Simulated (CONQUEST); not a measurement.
Input of a CONQUEST 1.3 run:

The input Conquest_input:

```
IO.Title CaSe
IO.Coordinates coords.dat
IO.FractionalAtomicCoords F
IO.Iprint 2
IO.Iprint_init 1
General.NumberOfSpecies 2
General.PseudopotentialType hamann
General.FunctionalType -150130
General.DifferentFunctional T
AtomMove.TypeOfRun static
AtomMove.FullStress T
Grid.GridCutoff 120
DM.SolutionMethod diagon
Diag.MPMesh T
Diag.GammaCentred T
Diag.MPMeshX 6
Diag.MPMeshY 6
Diag.MPMeshZ 4
Diag.kT 0.00367493
minE.SCTolerance 1e-6
Basis.MultisiteSF T
Multisite.LFD T
Multisite.Smear T
SC.MaxIters 100
IO.AtomChargeOutput T
%block ChemicalSpeciesLabel
1 78.960 Se
2 40.080 Ca
%endblock
%block Se
Atom.NumberOfSupports 9
Atom.MultisiteRange 8
Atom.LFDRange 8
%endblock
%block Ca
Atom.NumberOfSupports 5
Atom.MultisiteRange 8
Atom.LFDRange 8
%endblock
```

The input coords.dat:

```
    7.8998399853     0.0000000000     0.0000000000
    0.0000000000     7.8998399853     0.0000000000
    0.0000000000     0.0000000000    11.1720608488
4
  0.0000000000   0.0000000000   5.5860304244 1 T T T
  3.9499199926   3.9499199926   0.0000000000 1 T T T
  0.0000000000   0.0000000000   0.0000000000 2 T T T
  3.9499199926   3.9499199926   5.5860304244 2 T T T
```

Potentials or basis: PseudoDojo NC PBEsol, SZP, multi-site functions of range 8 bohr, grid cutoff 120 Ha.

Run with:

```bash
$ Conquest
```

Q: Estimate the pressure.

A: -0.4 GPa.

Q: Predict the Mulliken charges.

A: Se -1.74; Ca +1.74 e.

Caveat: the potentials were made for another functional, which shifts forces and pressure; the atomic basis is small; multi-site functions contract the basis, which raises the energy a little and makes forces and stress less exact; the basis of atomic orbitals isn't converged, which shifts pressures, moduli and gaps; the run breaks the cell's symmetry a little.

**Experimental background.**

A printed reference work, monograph, original work of 1988 reports, for a bulk crystal of CaSe at 2 K: band gap 3.85 eV (indirect).

Against the measured gap of CaSe, 3.85 eV (indirect; 2 K; a printed reference work, monograph, original work of 1988), the calculated 3.60 eV is off by -0.25 eV. Spin-orbit coupling on Se is left out. The value is that of SOGGA in an atomic basis (PseudoDojo NC PBEsol, SZP, multi-site functions of range 8 bohr, grid cutoff 120 Ha), whose error adds to the functional's, on a finite k mesh, which can miss the band edges, without temperature or zero-point motion.

The SOGGA single point behind this took 73 s on one thread of Intel Xeon Platinum 8488C (Sapphire Rapids). The host was shared, so the time is rough.
